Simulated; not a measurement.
The system is TiO2.

```
CELL_PARAMETERS angstrom
4.81270 0.00000 0.00000
0.00000 4.87188 0.00000
-0.86289 0.00000 4.96659
ATOMIC_POSITIONS crystal
Ti 0.27744 0.05281 0.21315
Ti 0.72256 0.55281 0.28685
Ti 0.72256 0.94719 0.78685
Ti 0.27744 0.44719 0.71315
O 0.06384 0.17697 0.85156
O 0.93616 0.67697 0.64844
O 0.93616 0.82303 0.14844
O 0.06384 0.32303 0.35156
O 0.44536 0.75763 0.46677
O 0.55464 0.25763 0.03323
O 0.55464 0.24237 0.53323
O 0.44536 0.74237 0.96677
```

The cell comes from a database or a generator and needn't be the stable form of this composition.

A run of the program on this cell left the log below. Logs are shortened: lines on timing, memory, paths and dates and some standing lists are left out, and cuts for length are marked.

```text
Warning: RAYON_NUM_THREADS=4 ignored (pool sized by the plan → 4); use --threads N
Engine: dft, aarch64-unknown-linux-gnu
Pseudopotentials: kind: paw
Pseudopotential: Ti, paw, valence charge 12, recommended cutoff 420 eV (normal), Ti.paw
Pseudopotential: O, paw, valence charge 6, recommended cutoff 420 eV (normal), O.paw
Functional definition: revPBE
  parameter kappa = 1.245
  parameter beta = 0.06672455060314922
  exchange = pbe_x(kappa = kappa, mu = beta*pi^2/3)
  correlation = pbe_c(beta = beta)
Crystal: 12 atoms, lattice volume = 116.451 Å³
[... 437 lines left out ...]
  k-point 1: bands = ["-49.7002", "-49.6765", "-49.6765", "-49.6598", "-26.0441", "-26.0292", "-26.0292", "-25.9072", "-25.9071", "-25.8701", "-25.8701", "-25.8019", "-25.8019", "-25.7700", "-25.7699", "-25.7597", "-10.6142", "-9.7368", "-9.6346", "-9.4186", "-9.4183", "-9.2832", "-9.1307", "-9.1307", "2.7129", "2.7139", "2.8097", "2.8098", "3.1156", "3.1473", "3.1473", "3.3066", "3.3079", "3.4509", "4.1291", "4.1310", "4.9394", "4.9394", "5.1393", "5.2650", "5.2689", "5.9287", "5.9288", "5.9403", "6.5873", "6.5874", "6.6760", "6.6762", "9.0402", "9.5844", "10.1610", "10.1620", "10.3892", "10.3919", "10.6634", "10.6634", "10.9719", "10.9719", "11.5384", "11.5618"]
  k-point 2: bands = ["-49.6917", "-49.6765", "-49.6765", "-49.6683", "-26.0292", "-26.0292", "-25.9852", "-25.9072", "-25.9071", "-25.8791", "-25.8791", "-25.8211", "-25.7928", "-25.7928", "-25.7700", "-25.7699", "-10.4245", "-9.9154", "-9.5763", "-9.4185", "-9.4184", "-9.3729", "-9.1308", "-9.1307", "2.7134", "2.7135", "2.8095", "2.8099", "3.1837", "3.1837", "3.2467", "3.3067", "3.3078", "3.3216", "4.1299", "4.1302", "4.9512", "4.9512", "5.2661", "5.2677", "5.4338", "5.6899", "5.7342", "5.7342", "6.6756", "6.6766", "6.7236", "6.7237", "9.1505", "9.4645", "10.1605", "10.1625", "10.3904", "10.3907", "10.5626", "10.5626", "11.0776", "11.0776", "11.4379", "11.5618"]
  k-point 79: bands = ["-49.6899", "-49.6899", "-49.6666", "-49.6666", "-26.0394", "-26.0394", "-25.9738", "-25.9738", "-25.8709", "-25.8709", "-25.8401", "-25.8401", "-25.7956", "-25.7956", "-25.7618", "-25.7618", "-10.1841", "-10.1841", "-9.4757", "-9.4757", "-9.3063", "-9.3063", "-9.2381", "-9.2381", "2.6137", "2.6137", "2.8058", "2.8058", "3.2381", "3.2381", "3.3135", "3.3135", "3.6583", "3.6583", "4.8600", "4.8600", "4.9191", "4.9191", "5.0142", "5.0142", "5.0459", "5.0459", "6.0220", "6.0220", "6.0360", "6.0360", "6.2304", "6.2304", "10.0364", "10.0364", "10.2897", "10.2897", "10.3379", "10.3379", "10.3601", "10.3601", "11.0121", "11.0121", "11.2105", "11.2105"]
--- Relaxed structure (25 steps of the walk, 25 accepted, 4 SCFs on fresh bases) ---
  F+E_penalty+E_count = -14577.43051533 eV   max|allowed force component| = 8.959e-4 eV/Å   (the final SCF, on the basis selected at the relaxed cell)
  cell:  # Å, volume = 142.4253 Å³
    - [5.325277850178684, 9.778542797545978e-17, -0.8807728339850904]
    - [9.898795449682271e-17, 5.397669795202912, -7.347689026166451e-17]
    - [-1.8637244145490106, -9.243757149507825e-17, 5.263191257278361]
  atoms:
    - { symbol: Ti, position: [0.25000192080707784, 0.12494680308963975, 0.24999944464139795] }
    - { symbol: Ti, position: [0.7499980791929223, 0.6249468030896397, 0.25000055535860205] }
    - { symbol: Ti, position: [0.7499980791929223, 0.8750531969103597, 0.750000555358602] }
    - { symbol: Ti, position: [0.25000192080707784, 0.3750531969103604, 0.7499994446413981] }
    - { symbol: O, position: [0.04407370398459409, 0.1250879100198082, 0.838223522152288] }
    - { symbol: O, position: [0.9559262960154055, 0.6250879100198081, 0.661776477847712] }
    - { symbol: O, position: [0.9559262960154052, 0.8749120899801918, 0.16177647784771196] }
    - { symbol: O, position: [0.04407370398459419, 0.3749120899801919, 0.33822352215228796] }
    - { symbol: O, position: [0.5440621455177489, 0.8748980665942967, 0.33822755091148626] }
    - { symbol: O, position: [0.45593785448225127, 0.3748980665942963, 0.1617724490885138] }
    - { symbol: O, position: [0.4559378544822512, 0.12510193340570364, 0.6617724490885136] }
    - { symbol: O, position: [0.544062145517749, 0.6251019334057035, 0.8382275509114863] }
```

Question: What input gives this log?

Answer: Relaxation of cell and atoms with revPBE, no spin polarisation. The files as run (others can give the same):

input.yaml
```yaml
crystal:
  lattice:
    - [4.8126997814, 0.0, 0.0]
    - [0.0, 4.87188446, 0.0]
    - [-0.8628854487, 0.0, 4.9665942755]
  atoms:
    - { symbol: Ti, position: [0.27743526, 0.05280836, 0.21314827] }
    - { symbol: Ti, position: [0.72256474, 0.55280836, 0.28685173] }
    - { symbol: Ti, position: [0.72256474, 0.94719164, 0.78685173] }
    - { symbol: Ti, position: [0.27743526, 0.44719164, 0.71314827] }
    - { symbol: O, position: [0.06383822, 0.17696552, 0.85155674] }
    - { symbol: O, position: [0.93616178, 0.67696552, 0.64844326] }
    - { symbol: O, position: [0.93616178, 0.82303448, 0.14844326] }
    - { symbol: O, position: [0.06383822, 0.32303448, 0.35155674] }
    - { symbol: O, position: [0.44536099, 0.75763174, 0.46677186] }
    - { symbol: O, position: [0.55463901, 0.25763174, 0.03322814] }
    - { symbol: O, position: [0.55463901, 0.24236826, 0.53322814] }
    - { symbol: O, position: [0.44536099, 0.74236826, 0.96677186] }
hamiltonian:
  xc: revpbe
  pseudopotentials: { kind: paw }
kpoints:
  mp_grid: { grid: [6, 6, 6] }
scf:
  occupations: { method: fermi_dirac, width: 0.05 }
output:
  forces: true
  stress: true
  eigenvalues: true
  write_density: true
  write_potential: true
  elf: true
  volumetric_format: npy
relax:
  f_tol: 0.01
  max_steps: 40
  cell: { stress_tol: 0.05 }
```

Potentials or basis: built-in PAW.
Run with:
```console
$ dft run input.yaml --threads 4 --pin off --max-ram 11264MiB --backend cpu --events-out ev --progress --plain --runs-dir out
```

Caveat: the volume moved by over 15 %; the plane-wave basis is chosen anew once the cell has moved, so the energies of steps on either side of that aren't comparable; the PAW data sets come from PBE, with cores solved anew for the run's functional, which leaves a small shift of forces and pressure.

Timing: a run of the revPBE cell relaxation behind this (12 atoms in its input) took 6.9 min of wall time on 4 threads of Arm Neoverse V1, with a peak memory of 0.87 GiB. The host was shared, and the program was a development build.
